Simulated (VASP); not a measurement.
# HgTe (P3_121) in VASP: single point with r2SCAN

Aim: the single point of HgTe with r2SCAN.

Program: VASP 6.6.1. These are calculated values, not measurements. Logs are shortened: lines on timing, memory, paths and dates and some standing lists are left out, and cuts for length are marked.

## 1. The structure

It takes space group P3_121 (No. 152, trigonal). The conventional cell has a = 4.655 Å, b = 4.655 Å, c = 10.423 Å, α = 90.00°, β = 90.00°, γ = 120.00°. Around Hg (site symmetry 2) lie 2 Te at 2.72 Å. Te (site symmetry 2) is surrounded by 2 Hg at 2.72 Å.

Measurements of this composition are mostly on another form, of space group No. 216.

## 2. Single point, r2SCAN

The input, POSCAR:

```
HgTe
1.0
    4.6554380000      0.0000000000      0.0000000000
   -2.3277190000      4.0317270000      0.0000000000
    0.0000000000      0.0000000000     10.4231890000
Hg Te
3 3
Direct
    0.3161420000      0.3161420000      0.0000000000
    0.0000000000      0.6838580000      0.6666670000
    0.6838580000      0.0000000000      0.3333330000
    0.4855710000      0.4855710000      0.5000000000
    0.0000000000      0.5144290000      0.1666670000
    0.5144290000      0.0000000000      0.8333330000
```

The input, INCAR.step1:

```
PREC = Accurate
ENCUT = 520
ISMEAR = 0
SIGMA = 0.01
LREAL = False
LASPH = True
NELM = 100
NBANDS = 36
GGA = PE
ALGO = Normal
EDIFF = 1E-4
LWAVE = True
LCHARG = False
```

The input, INCAR.step2:

```
PREC = Accurate
ENCUT = 520
EDIFF = 1E-6
ISMEAR = 0
SIGMA = 0.01
LREAL = False
LASPH = True
NELM = 100
ALGO = Normal
ISIF = 2
LWAVE = False
LCHARG = False
METAGGA = R2SCAN
LMIXTAU = True
NBANDS = 36
ISTART = 1
```

The input, KPOINTS:

```
Automatic mesh
0
Gamma
  4 4 2
```

Potentials or basis: VASP PAW PBE potentials, release 64 (Hg, Te).

The run is started by

```sh
> cat potpaw_PBE.64/Hg/POTCAR potpaw_PBE.64/Te/POTCAR > POTCAR
> cp INCAR.step1 INCAR
> mpirun -np 1 vasp_std > vasp.out
> cp INCAR.step2 INCAR
> mpirun -np 1 vasp_std > vasp.out
```

OUTCAR:

```text
PREC = Accurate
   ENCUT = 520
   EDIFF = 1E-6
   ISMEAR = 0
   LREAL = False
   LASPH = True
   NELM = 100
   ISIF = 2
   METAGGA = R2SCAN
   ISTART = 1

 ion  position               nearest neighbor table
   1  0.316  0.316  0.000-   6 2.72   5 2.72   6 3.33   5 3.33   5 3.69   6 3.69
   2  0.000  0.684  0.667-   6 2.72   4 2.72   6 3.33   4 3.33   6 3.69   4 3.69
   3  0.684  0.000  0.333-   5 2.72   4 2.72   5 3.33   4 3.33   5 3.69   4 3.69
   4  0.486  0.486  0.500-   3 2.72   2 2.72   3 3.33   2 3.33   2 3.69   3 3.69
   5  0.000  0.514  0.167-   3 2.72   1 2.72   3 3.33   1 3.33   3 3.69   1 3.69
   6  0.514  0.000  0.833-   2 2.72   1 2.72   2 3.33   1 3.33   2 3.69   1 3.69

  LATTYP: Found a hexagonal cell.
 ALAT       =     4.6554380000
 C/A-ratio  =     2.2389276798

  Lattice vectors:

 A1 = (   4.6554380000,   0.0000000000,   0.0000000000)
 A2 = (  -2.3277190000,   4.0317270000,   0.0000000000)
 A3 = (   0.0000000000,   0.0000000000,  10.4231890000)

Analysis of symmetry for initial positions (statically):
=====================================================================
 Subroutine PRICEL returns:
 Original cell was already a primitive cell.

 Routine SETGRP: Setting up the symmetry group for a
 hexagonal supercell.

 Subroutine GETGRP returns: Found  6 space group operations
 (whereof  2 operations were pure point group operations)
 out of a pool of 24 trial point group operations.

The static configuration has the point symmetry C_2 .
 The point group associated with its full space group is D_3 .

Analysis of symmetry for dynamics (positions and initial velocities):
=====================================================================
 Subroutine PRICEL returns:
 Original cell was already a primitive cell.

 Routine SETGRP: Setting up the symmetry group for a
 hexagonal supercell.

 Subroutine GETGRP returns: Found  6 space group operations
 (whereof  2 operations were pure point group operations)
 out of a pool of 24 trial point group operations.

The dynamic configuration has the point symmetry C_2 .
 The point group associated with its full space group is D_3 .

 Subroutine INISYM returns: Found  6 space group operations
 (whereof  2 operations are pure point group operations),
 and found     1 'primitive' translations

----------------------------------------------------------------------------------------

                                     Primitive cell

  volume of cell :     195.6376

  direct lattice vectors                    reciprocal lattice vectors
     4.655438000  0.000000000  0.000000000     0.214802560  0.124016333  0.000000000
    -2.327719000  4.031727000  0.000000000     0.000000000  0.248032667  0.000000000
     0.000000000  0.000000000 10.423189000     0.000000000  0.000000000  0.095939928

  length of vectors
     4.655438000  4.655437503 10.423189000     0.248032640  0.248032667  0.095939928

  position of ions in fractional coordinates (direct lattice)
     0.316142000  0.316142000  0.000000000
     0.000000000  0.683858000  0.666667000
     0.683858000  0.000000000  0.333333000
     0.485571000  0.485571000  0.500000000
     0.000000000  0.514429000  0.166667000
     0.514429000  0.000000000  0.833333000

  ion indices of the primitive-cell ions
   primitive index   ion index
                 1           1
                 2           2
                 3           3
                 4           4
                 5           5
                 6           6

----------------------------------------------------------------------------------------

 KPOINTS: Automatic mesh

Automatic generation of k-mesh.
 Grid dimensions read from file:
 generate k-points for:    4    4    2

 Generating k-lattice:

  Cartesian coordinates                     Fractional coordinates (reciprocal lattice)
     0.053700640  0.031004083  0.000000000     0.250000000  0.000000000  0.000000000
     0.000000000  0.062008167  0.000000000     0.000000000  0.250000000  0.000000000
     0.000000000  0.000000000  0.047969964     0.000000000  0.000000000  0.500000000

  Length of vectors
     0.062008160  0.062008167  0.047969964

  Shift w.r.t. Gamma in fractional coordinates (k-lattice)
     0.000000000  0.000000000  0.000000000

 Subroutine IBZKPT returns following result:
 ===========================================

 Found      8 irreducible k-points:

 Following reciprocal coordinates:
            Coordinates               Weight
  0.000000  0.000000  0.000000      1.000000
  0.250000  0.000000  0.000000      6.000000
  0.500000  0.000000  0.000000      3.000000
  0.250000  0.250000  0.000000      6.000000
  0.000000  0.000000  0.500000      1.000000
  0.250000  0.000000  0.500000      6.000000
  0.500000  0.000000  0.500000      3.000000
  0.250000  0.250000  0.500000      6.000000
   k-points           NKPTS =      8   k-points in BZ     NKDIM =      8   number of bands    NBANDS=     36
   number of dos      NEDOS =    301   number of ions     NIONS =      6
   total plane-waves  NPLWV = 103680
   dimension x,y,z NGX =    36 NGY =   36 NGZ =   80
   dimension x,y,z NGXF=    72 NGYF=   72 NGZF=  160
   ions per type =               3   3
   NGX,Y,Z   is equivalent  to a cutoff of  12.86, 12.86, 12.76 a.u.
   NGXF,Y,Z  is equivalent  to a cutoff of  25.71, 25.71, 25.52 a.u.
 SYSTEM =  unknown system
   PREC   = accura    normal or accurate (medium, high low for compatibility)
   ISTART =      1    job   : 0-new  1-cont  2-samecut
   ICHARG =      0    charge: 1-file 2-atom 10-const
   ISPIN  =      1    spin polarized calculation?
   LNONCOLLINEAR =      F non collinear calculations
   LSORBIT =      F    spin-orbit coupling
   LASPH  =      T    aspherical Exc in radial PAW
   ENCUT  =  520.0 eV  38.22 Ry    6.18 a.u.   8.66  8.66 19.38*2*pi/ulx,y,z
   NELM   =    100;   NELMIN=  2; NELMDL=  0     # of ELM steps
   EDIFF  = 0.1E-05   stopping-criterion for ELM
   LREAL  =      F    real-space projection
   EDIFFG = 0.1E-04   stopping-criterion for IOM
   NSW    =      0    number of steps for IOM
   IBRION =     -1    ionic relax: 0-MD 1-quasi-New 2-CG
   NFREE  =      0    steps in history (QN), initial steepest desc. (CG)
   ISIF   =      2    stress and relaxation
   ISYM   =      2    0-nonsym 1-usesym 2-fastsym
   POTIM  = 0.5000    time-step for ionic-motion
   TEBEG  =    0.0;   TEEND  =   0.0 temperature during run
   PSTRESS=    0.0 pullay stress
   NELECT =      54.0000    total number of electrons
   NUPDOWN=      -1.0000    fix difference up-down
   EMIN   =  10.00;   EMAX   =-10.00  energy-range for DOS
   EFERMI =   0.00;   METHOD = LEGACY
   ISMEAR =     0;   SIGMA  =   0.01  broadening in eV -4-tet -1-fermi 0-gaus
   EFERMI_NEDOS =   21; number of points for ismear=-14 and -15
   IALGO  =     38    algorithm
   IMIX   =      4    mixing-type and parameters
     AMIX     =   0.40;   BMIX     =  1.00
     AMIX_MAG =   1.60;   BMIX_MAG =  1.00
  volume/ion in A,a.u.               =      32.61       220.04
  Fermi-wavevector in a.u.,A,eV,Ry     =   1.065914  2.014285 15.458555  1.136172
  Thomas-Fermi vector in A             =   2.201481
   LORBIT       =      0    0 simple, 1 ext, 2 COOP (PROOUT), +10 PAW based schemes
   METAGGA = R2SCAN    functional components
   LHFCALC =     F    Hartree Fock is set to
   AEXX    =    0.0000 exact exchange contribution
   IVDW    =     0    specifies the selected vdW correction
   LEPSILON=     F    determine dielectric tensor
   LRPA    =     F    only Hartree local field effects (RPA)
 non-spin polarized calculation
 Gauss-broadening in eV      SIGMA  =   0.01
  energy-cutoff  :      520.00
  volume of cell :      195.64
 maximum number of plane-waves:      5289
 NGX is ok and might be reduce to    36
   NGX = 17   NGY = 17   NGZ = 39

 number of electron      53.9999996 magnetization

 Free energy of the ion-electron system (eV)
  ---------------------------------------------------
  ext. energy  EPLUGINS =         0.00000000
  ---------------------------------------------------
  free energy    TOTEN  =      -225.23181951 eV

  energy without entropy =     -225.23181951  energy(sigma->0) =     -225.23181951

 E-fermi :   3.0620     XC(G=0):  -9.6010

 val. band max:        3.0089706352   @ k =   0.0000   0.0000   0.5000
 cond. band min:       3.8522549155   @ k =   0.0000   0.0000   0.0000
 fundamental gap:      0.8432842803
 Fermi energy:         3.0619638670

 k-point     1 :       0.0000    0.0000    0.0000
  band No.  band energies     occupation
      1      -9.2405      2.00000
      2      -8.3467      2.00000
      3      -8.3466      2.00000
      4      -4.5286      2.00000
      5      -4.5286      2.00000
      6      -4.2435      2.00000
[... 28 lines left out ...]
     35       7.9593      0.00000
     36       8.7621      0.00000

 k-point     2 :       0.2500    0.0000    0.0000
  band No.  band energies     occupation
      1      -8.9630      2.00000
      2      -8.3187      2.00000
      3      -8.2343      2.00000
      4      -4.5580      2.00000
      5      -4.5313      2.00000
      6      -4.2255      2.00000
[... 28 lines left out ...]
     35       8.4830      0.00000
     36       8.9697      0.00000

 k-point     3 :       0.5000    0.0000    0.0000
  band No.  band energies     occupation
      1      -8.5879      2.00000
      2      -8.3491      2.00000
      3      -8.1186      2.00000
      4      -4.5130      2.00000
      5      -4.4608      2.00000
      6      -4.2453      2.00000
[... 28 lines left out ...]
     35       9.2434      0.00000
     36       9.6428      0.00000

 k-point     4 :       0.2500    0.2500    0.0000
  band No.  band energies     occupation
      1      -8.6079      2.00000
      2      -8.2718      2.00000
      3      -8.1844      2.00000
      4      -4.5385      2.00000
      5      -4.5033      2.00000
      6      -4.1498      2.00000
[... 28 lines left out ...]
     35       9.2134      0.00000
     36       9.2686      0.00000

 k-point     5 :       0.0000    0.0000    0.5000
  band No.  band energies     occupation
      1      -8.9877      2.00000
      2      -8.9877      2.00000
      3      -7.8926      2.00000
      4      -4.8871      2.00000
      5      -4.3190      2.00000
      6      -4.3190      2.00000
[... 28 lines left out ...]
     35       8.1048      0.00000
     36       8.4685      0.00000

 k-point     6 :       0.2500    0.0000    0.5000
  band No.  band energies     occupation
      1      -8.7870      2.00000
      2      -8.7344      2.00000
      3      -7.9697      2.00000
      4      -4.8346      2.00000
      5      -4.2675      2.00000
      6      -4.1693      2.00000
[... 28 lines left out ...]
     35       8.4226      0.00000
     36       8.9141      0.00000

 k-point     7 :       0.5000    0.0000    0.5000
  band No.  band energies     occupation
      1      -8.5662      2.00000
      2      -8.3998      2.00000
      3      -8.0852      2.00000
      4      -4.7940      2.00000
      5      -4.2605      2.00000
      6      -4.1599      2.00000
[... 28 lines left out ...]
     35       9.2290      0.00000
     36      10.3105      0.00000

 k-point     8 :       0.2500    0.2500    0.5000
  band No.  band energies     occupation
      1      -8.5237      2.00000
      2      -8.4603      2.00000
      3      -8.0736      2.00000
      4      -4.7940      2.00000
      5      -4.1649      2.00000
      6      -4.1464      2.00000
[... 28 lines left out ...]
     35       8.9669      0.00000
     36       9.1447      0.00000

------------------------ aborting loop because EDIFF is reached ----------------------------------------

  FORCE on cell =-STRESS in cart. coord.  units (eV):
  Direction    XX          YY          ZZ          XY          YZ          ZX
  --------------------------------------------------------------------------------------
  -------------------------------------------------------------------------------------
  Total        0.2137068      0.2137068     -0.1949339      0.0000000      0.0000000      0.0000000
  in kB        1.7501559      1.7501554     -1.5964145      0.0000000      0.0000000      0.0000000
  external PRESSURE =       0.6346323 kB  Pullay stress =       0.0000000 kB

 VOLUME and BASIS-vectors are now :
 -----------------------------------------------------------------------------
  energy-cutoff  :      520.00
  volume of cell :      195.64
      direct lattice vectors                 reciprocal lattice vectors
     4.655438000  0.000000000  0.000000000     0.214802560  0.124016333  0.000000000
    -2.327719000  4.031727000  0.000000000     0.000000000  0.248032667  0.000000000
     0.000000000  0.000000000 10.423189000     0.000000000  0.000000000  0.095939928

 POSITION                                       TOTAL-FORCE (eV/Angst)
 -----------------------------------------------------------------------------------
      0.73589      1.27460      0.00000        -0.011767     -0.020381      0.000000
     -1.59183      2.75713      6.94880        -0.011767      0.020381     -0.000000
      3.18366      0.00000      3.47439         0.023534      0.000000      0.000000
      1.13027      1.95769      5.21159         0.005420      0.009387      0.000000
     -1.19745      2.07404      1.73720         0.005420     -0.009387     -0.000000
      2.39489      0.00000      8.68599        -0.010839      0.000000      0.000000
 -----------------------------------------------------------------------------------
    total drift:                                0.001269     -0.001878      0.000019

  FREE ENERGIE OF THE ION-ELECTRON SYSTEM (eV)
  ---------------------------------------------------
  free  energy   TOTEN  =      -225.2318195081 eV

  energy  without entropy=     -225.2318195081  energy(sigma->0) =     -225.23181951
```

It took 4.1 min on 1 thread of Intel Xeon Platinum 8488C (Sapphire Rapids), shared host; peak memory 0.35 GiB.

Results:

```yaml
Free_energy: -225.2318 eV
Pressure: 0.1 GPa
Largest_force: 0.024 eV/Å
Band_gap_on_the_k_mesh: 0.84 eV, indirect (least direct gap 1.03 eV)
```

Forces on the atoms (eV/Å):
```
Hg  -0.012 -0.020  0.000
Hg  -0.012  0.020  0.000
Hg   0.024  0.000  0.000
Te   0.005  0.009  0.000
Te   0.005 -0.009  0.000
Te  -0.011  0.000  0.000
```

Caveat: the PAW data sets were made with another functional, which shifts forces and pressure a little; spin-orbit coupling is left out, which moves the levels of the heavy elements. A k mesh can miss the band edges.
